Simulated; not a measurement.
**Debugging a calculation of Hf2S**

Someone meant to compute Hf2S with PBEsol, plane waves and PAW and wrote this input.

```yaml
crystal:
  lattice:
    - [3.3742737662, 0.0, 0.0]
    - [-1.6871368831, 2.9222068008, 0.0]
    - [0.0, 0.0, 11.71740703]
  atoms:
    - { symbol: Hf, position: [0.6666666667, 0.3333333333, 0.89981164] }
    - { symbol: Hf, position: [0.3333333333, 0.6666666667, 0.39981164] }
    - { symbol: Hf, position: [0.6666666667, 0.3333333333, 0.60018836] }
    - { symbol: Hf, position: [0.3333333333, 0.6666666667, 0.10018836] }
    - { symbol: S, position: [0.0, 0.0, 0.75] }
    - { symbol: S, position: [0.0, 0.0, 0.25] }
basis:
  ecutwfc: 420
kpoints:
  mp_grid: { grid: [1, 1, 1] }
hamiltonian:
  xc: pbesol
scf:
  occupations: { method: gaussian, width: 0.1 }
output:
  forces: true
  stress: true
  eigenvalues: true
```

Command:

```bash
dft run input.yaml --threads 1 --pin off --max-ram 2560MiB --backend cpu --events-out ev --progress --plain --runs-dir out
```

Output, shortened (HF is the Harris–Foulkes energy, dr2 the density residual in eV):

```text
Pseudopotential: Hf, paw, valence charge 26, recommended cutoff 420 eV (normal)
Pseudopotential: S, paw, valence charge 6, recommended cutoff 420 eV (normal)
Crystal: 6 atoms, lattice volume = 115.537 Å³
Basis set: ecut = 420 eV, 2271 PW (Γ), exchange–correlation on 48×48×160 points (8 copies of the dense FFT grid, shifted against one another)
Bands: 70, of which v1, the nominal top of the filled ones, is band 58 counted from 1 (57 counted from 0)
Symmetry: 24 space group operations
Space group: P63/mmc (ITA 194), of the structure as read, at distance tolerance 4.9e-5 Å
k-points: 1
PAW frozen core: Hf, regenerated for the run's functional, and the local potential with it (the file was generated under x = pbe(κ = 0.804, μ = 0.2195), c = pbe(β = 0.0667))
PAW frozen core: S, regenerated for the run's functional, and the local potential with it (the file was generated under x = pbe(κ = 0.804, μ = 0.2195), c = pbe(β = 0.0667))
Initial density: superposition of atomic densities, corrected by the library's trained network
SCF iter   1: HF=-64157.307547 eV  Δρ=5.12e-2  dr2=2.98e0
SCF iter   2: HF=-64156.756502 eV  Δρ=3.01e-2  dr2=1.09e0
SCF iter   3: HF=-64156.506323 eV  Δρ=5.13e-3  dr2=4.09e-2
SCF iter   4: HF=-64156.516151 eV  Δρ=3.44e-3  dr2=1.02e-2
   ...
SCF iter   7: HF=-64156.510864 eV  Δρ=6.14e-5  dr2=4.89e-6
SCF iter   8: HF=-64156.510868 eV  Δρ=1.06e-5  dr2=1.07e-7
SCF iter   9: F=-64156.510868 eV  HF=-64156.510868 eV  Δρ=3.10e-6  dr2=9.38e-9
SCF 1 converged in 9 iterations: F = -64156.510868 eV  dr2 = 9.38e-9
SCF converged after 9 iterations
Free energy (F): -64156.510868 eV
E sigma→0 (E₀):  -64156.424935 eV
Entropy (-TS):   -0.171865 eV (-28.644 meV/atom)
Fermi energy:    18.924782 eV
--- Forces (eV/Å), atoms counted from 1 ---
  atom   1  Hf     0.00000000    -0.00000000    -3.52029772
  atom   2  Hf     0.00000000    -0.00000000    -3.52029772
  atom   3  Hf    -0.00000000     0.00000000     3.52029772
  atom   4  Hf     0.00000000     0.00000000     3.52029772
  atom   5  S      0.00000000    -0.00000000     0.00000000
  atom   6  S     -0.00000000     0.00000000     0.00000000
--- Stress (GPa, compression-positive) ---
       27.121239       0.000000       0.000000
        0.000000      27.121239       0.000000
        0.000000       0.000000      26.946917
  P = ⅓ Tr σ = 27.0631 GPa (270.631 kbar)
```

**Question.** What is the cause?
A. Lattice vectors converted from bohr twice
B. Plain mixing at a large step in a long cell
C. Cartesian positions typed as fractional ones
D. A relaxation cut at too few steps
E. One k-point for a metal

**Answer.** E. One point can't sample a Fermi surface. The cure is a converged mesh.

Fix:

```diff
 kpoints:
-  mp_grid: { grid: [1, 1, 1] }
+  mp_grid: { grid: [12, 12, 4] }
```

Result of the mended run: a pressure of -2.84 GPa, a largest force of 0.195 eV/Å. The faulty run's energy lay 2.01 eV per atom higher.

The mended run took 27 s on 1 thread of Arm Neoverse V2, with other jobs on the host, peak memory 0.57 GiB.